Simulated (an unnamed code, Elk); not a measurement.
**Code against code: NaBi (P4/mmm)**

```
CELL_PARAMETERS angstrom
3.40520 0.00000 0.00000
0.00000 3.40520 0.00000
0.00000 0.00000 4.86714
ATOMIC_POSITIONS crystal
Na 0.50000 0.50000 0.50000
Bi 0.00000 0.00000 0.00000
```

Cell and positions are as listed in the database, not relaxed. Both programs use PBEsol, scalar-relativistic bands, a 8×8×6 mesh for the density and a 16×16×12 mesh for the levels. Elk 11.2.3 with local patches: APW+lo, RKmax 7.5, extra and conduction local orbitals on the fine mesh. The unnamed code: LAPW with a basis error target of 1 meV/atom.

How do the interband spectra along x compare, as means of ε₂ over windows of 3 eV (independent particles; Gaussian lines of σ = 0.15 eV in the unnamed code, Lorentzian lines of half width 0.11 eV in Elk)?

```csv
window (eV),Elk,unnamed code,unnamed code/Elk
3 to 6,4.67,4.86,1.04
6 to 9,1.25,1.23,0.99
9 to 12,0.51,0.50,0.97
12 to 15,0.39,0.39,1.00
15 to 18,0.14,0.13,0.90
18 to 21,0.08,0.08,–
21 to 24,0.14,0.13,0.97
```

Lorentzian tails move some weight between windows, most of all next to a gap or a strong peak.

And the Drude plasma energy along x?

Elk's sum at the mesh points (smearing 0.11 eV) gives 9.24 eV, the unnamed code's at the mesh points (smearing 0.054 eV) 9.63 eV, and a sum over the unnamed code's slopes with each state quadratic over its cell 8.05 eV. Sums at mesh points hang on mesh and smearing, so their spread is mostly sampling and not basis.

Limits of these numbers: no spin-orbit coupling on heavy atoms; these sums move with the mesh, by several per cent and more for small sheets.

Wall time with 2 atoms in the input: PBEsol band structure in the unnamed code, 8.9 min, on one thread of Arm Neoverse N1. The hosts were shared, and the unnamed code was a development build.
